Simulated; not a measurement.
Debugging a convergence test of the k-point mesh of HgTe, space group I-4m2 (the DFT code, driven from Python).

Script `kconv_hgte.py`:
```python
# -*- coding: utf-8 -*-
'''k-point test for HgTe.'''

import warnings

import dft as az
import matplotlib.pyplot as plt

params = {
    'xc': 'pbesol',
    'filling': 'fixed',
}

warnings.simplefilter('ignore', az.DeckWarning)

cell = (
    az.Lattice.from_parameters(6.091206, 6.091206, 3.11882, alpha=90, beta=90, gamma=90)
    .space_group(119, hermann_mauguin='I-4m2')
    .atom('Hg', (0.0, 0.5, 0.25))
    .atom('Te', (0.0, 0.0, 0.0))
    .primitive()
)

base = (
    cell.calculation()
    .functional(params['xc'])
    .occupations(params['filling'])  # no smearing
    .forces()  # minus the gradient of the free energy
    .stress()  # positive in compression
)

rows = []
for value in [1.0, 0.6, 0.4, 0.3]:
    report = base.kpoints(spacing=value).run().report
    rows.append((value, report['free_energy_ev'] / len(report['lattice']['sites']), report['n_iterations'], sum(report['stress_gpa'][i][i] for i in range(3)) / 3, max(abs(f) for row in report['forces_ev_ang'] for f in row), report['n_kpoints']))

print('spacing (1/A)   F/atom (eV)    iterations       P (GPa)  max component (eV/A)      k-points')
for row in rows:
    print(f'{str(row[0]):>12s}  {row[1]:12.5f}  {row[2]:12d}  {row[3]:12.3f}  {row[4]:20.4f}  {row[5]:12d}')

# the last row is the reference
for row in rows[:-1]:
    shift = 1000 * (row[1] - rows[-1][1])
    print(f'{row[0]}: {shift:+.2f} meV/atom' + ('  (within 2 meV)' if abs(shift) < 2 else ''))
plt.figure(figsize=(4.5, 3))
plt.plot([str(row[0]) for row in rows], [1000 * (row[1] - rows[-1][1]) for row in rows], 'o-')
plt.xlabel('spacing (1/A)')
plt.ylabel('F - F(last) (meV/atom)')
plt.tight_layout()
plt.savefig('kconv.png', dpi=100)
```

```console
$ python kconv_hgte.py
RunWarning: iter 1: σ=0 fill of 18 bands saw a band overlap (occupied 11.1936 eV > unoccupied 8.5002 eV) — on an unconverged iterate often a transient of an unconverged empty band; one that stands at the close is told there (band_overlap_at_count); if the run fails to converge, the spectrum is likely genuinely metallic at σ=0 — use a smearing of finite width or the tetrahedron method (which not every kind of run takes: see the entry of scf.occupations.method in the input reference), with at [...]
RunWarning: the bands overlap at the fill by count (18 filled at each k-point of a channel): the highest filled level, 11.163426 eV at k-index 1, stands 2.7003 eV over the lowest empty one, 8.463096 eV at k-index 4, so that a fill of the lowest levels lies lower and no gap is reported. A metal, or a carrier in a host's bands, wants a smearing of finite width or the tetrahedron method (`scf.occupations.method`). A defect's level that its images broaden is meant whole, and this fill is then the [...]
RunWarning: a fill by count may have filled part of one level: at k-index 15 the highest filled band, 9.718039 eV, and the lowest empty band, 9.718039 eV, stand 2.309e-14 eV apart, within the solve's uncertainty, 3.162e-4 eV. If they are one level, whatever splits it, however little, can move the result. A smearing (`scf.occupations.method` with a `width`) well over the split that the run's distortions make, where the deck can take one, can fill the level evenly. On an open shell (a free atom, [...]
spacing (1/A)   F/atom (eV)    iterations       P (GPa)  max component (eV/A)      k-points
         1.0  -10284.81603             6        -3.752                0.0000             6
         0.6  -10284.58231             6        -2.010                0.0000            13
         0.4  -10284.56387             6        -1.751                0.0000            30
         0.3  -10284.59465             6        -1.987                0.0000            59
1.0: -221.38 meV/atom
0.6: +12.34 meV/atom
0.4: +30.78 meV/atom
```
(Warnings from the package without file and line, shortened, repeats left out.)

No error stopped it. What is wrong with the input all the same?

The fault: fixed occupations, though the bands overlap at this level of theory. Mended:

```diff
--- before
+++ after
@@ -10,3 +10,4 @@
     'xc': 'pbesol',
-    'filling': 'fixed',
+    'filling': 'fermi_dirac',
+    'smearing_width': 0.05,
 }
@@ -26,3 +27,3 @@
     .functional(params['xc'])
-    .occupations(params['filling'])  # no smearing
+    .occupations(params['filling'], width=params['smearing_width'])  # the run then minimises F = E - TS
     .forces()  # minus the gradient of the free energy
```

With that change:

```console
$ python kconv_hgte.py
spacing (1/A)   F/atom (eV)    iterations       P (GPa)  max component (eV/A)      k-points
         1.0  -10285.02049             6        -5.205                0.0000             6
         0.6  -10284.74166             7        -3.512                0.0000            13
         0.4  -10284.69122             7        -3.229                0.0000            30
         0.3  -10284.77921             7        -3.708                0.0000            59
1.0: -241.28 meV/atom
0.6: +37.55 meV/atom
0.4: +87.99 meV/atom
```

Forces vanish by symmetry here and test nothing. Pressure is positive in compression. Spin-orbit coupling, which matters for elements this heavy, is left out. The structure comes from a database of computed cells and needn't be a stable or known phase. Shifts are counted from the finest mesh, which is itself no proven limit. It ran for 15 s on 1 thread of Arm Neoverse V1, with other jobs on the host, peak memory 0.5 GiB.
